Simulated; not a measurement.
**SrMg₂Sb₂: a line through a two-coordinate scan**

The task here is to estimate one member of a computed series from the others.

Program: an electronic-structure code. Level of theory: DFT PBE, scalar-relativistic, plane waves, PAW. These are calculated values, not measurements.

2 further runs of the same task are left out: 2 set aside as unsound or not needed.

## The structure to begin with

The structure is trigonal, space group P-3m1 (No. 164). The conventional cell has a = 4.747 Å, b = 4.747 Å, c = 7.879 Å, α = 90.00°, β = 90.00°, γ = 120.00°. Around Sr (site symmetry -3m) lie 6 Sb at 3.40 Å. Mg (site symmetry 3m) has 4 Sb at 2.89 to 2.92 Å as nearest neighbours. Sb (site symmetry 3m) is surrounded by 4 Mg at 2.89 to 2.92 Å.

Coordinates:

```
CELL_PARAMETERS angstrom
4.74669 0.00000 0.00000
-2.37334 4.11075 0.00000
0.00000 0.00000 7.87854
ATOMIC_POSITIONS crystal
Sr 0.00000 0.00000 0.00000
Mg 0.33333 0.66667 0.62752
Mg 0.66667 0.33333 0.37248
Sb 0.33333 0.66667 0.25626
Sb 0.66667 0.33333 0.74374
```

This cell was relaxed beforehand with the same method: volume 30.75 Å³/atom, gap on the mesh 1.04 eV.

## Plan of the line

The energy is mapped over volume and the cell's shape.

The axes are (1) volume per atom: 5 values from 27.06 to 34.44 Å³; (2) c/a of the conventional cell: 5 values from 1.384 to 1.991.

Relaxed at each point: the atoms inside the fixed cell. Energies count from the relaxed crystal. Points are written as (first, second).

Set-up of the first run:

Input file input.yaml:

```yaml
crystal:
  lattice:
    - [4.8331558896, 0.0, 0.0]
    - [-2.4165779448, 4.1856357808, 0.0]
    - [0.0, 0.0, 6.6871544888]
  atoms:
    - { symbol: Sr, position: [0.0, 0.0, 0.0] }
    - { symbol: Mg, position: [0.3333333333, 0.6666666667, 0.6275168591] }
    - { symbol: Mg, position: [0.6666666667, 0.3333333333, 0.3724831409] }
    - { symbol: Sb, position: [0.3333333333, 0.6666666667, 0.2562640237] }
    - { symbol: Sb, position: [0.6666666667, 0.3333333333, 0.7437359763] }
basis:
  ecutwfc: 520.0
kpoints:
  mp_grid: { grid: [9, 9, 4] }
hamiltonian:
  xc: pbe
scf:
  occupations: { method: gaussian, width: 0.05 }
output:
  forces: true
  stress: true
  eigenvalues: true
relax:
  adjacent_minimum: "off"
  f_tol: 0.01
  max_steps: 30
```

Launch:

```
$ dft run input.yaml --threads 1 --pin off --max-ram 2048MiB --backend cpu --events-out ev --progress --plain --runs-dir out
```

Among the steps run: Point (27.06 Å³, 1.384); Grid point (28.90 Å³, 1.384); The run at (30.75 Å³, 1.384); Grid point (32.59 Å³, 1.384); The run at (34.44 Å³, 1.384).

One table of the session follows, with a row left open; its other results are not shown here.

```
volume per atom (Å³)  energy (meV/atom)  slope (meV/atom per Å³)  pressure (GPa)  band gap on the k-mesh (eV)
               27.06                138                    −34.4             5.5                         0.00
               28.90                 95                    −13.1             2.1                         0.00
               30.75                 86                      2.3            −0.4                         0.15
               32.59                  ?                        ?               ?                            ?
               34.44                133                     21.4            −3.4                         0.46
```

Q: Estimate the row for volume per atom (Å³) = 32.59 from the others.

Worked estimate for «energy (meV/atom)». A straight line through the neighbours (30.75, 86) and (34.44, 133) gives 86 + (133 − 86) × (32.59 − 30.75) / (34.44 − 30.75) = 109; a parabola fitted to 3 rows on both sides gives 99.

As computed: energy (meV/atom): 101; slope (meV/atom per Å³): 13.4; pressure (GPa): −2.1; band gap on the k-mesh (eV): 0.31. In «energy (meV/atom)» the line misses by +8 and the parabola by -2.

Energies count from the relaxed crystal. Slopes come from the forces (and the stress, where the cell changes), not from differences of energies.

In words: The lowest point of the line is at 30.75 Å³, 86 meV/atom from the zero. Energies and slopes round the minimum, fitted together, put the minimum at 30.432 Å³, with a curvature of about 7.4 meV/atom per (Å³)². V·d²E/dV² there is about 36 GPa, a bulk modulus under this line's constraint. The highest point computed, at 27.06 Å³, lies 52 meV/atom above the lowest. The gap on the mesh reads zero on part of the line; semilocal functionals close small gaps early. This is one cut through a surface in two coordinates; the map's lowest point lies off it. The gap on the mesh closes on part of the grid. These runs have no spin-orbit coupling; with Sb it would split and shift bands.

Limits of these values: Warnings in the runs' records: stress scf threshold loose.

Run times: 7 timed runs behind this (inputs of 5 atoms) took 25 s to 11 min of wall time each (median 29 s), on one thread of Intel Xeon 6975P-C (Granite Rapids). Of these: PBE relaxation (5 runs), 25 to 29 s each; PBE cell relaxation, 39 s. The times give a sense of scale, and aren't a controlled comparison. The hosts were shared with other jobs. The program was a development build.
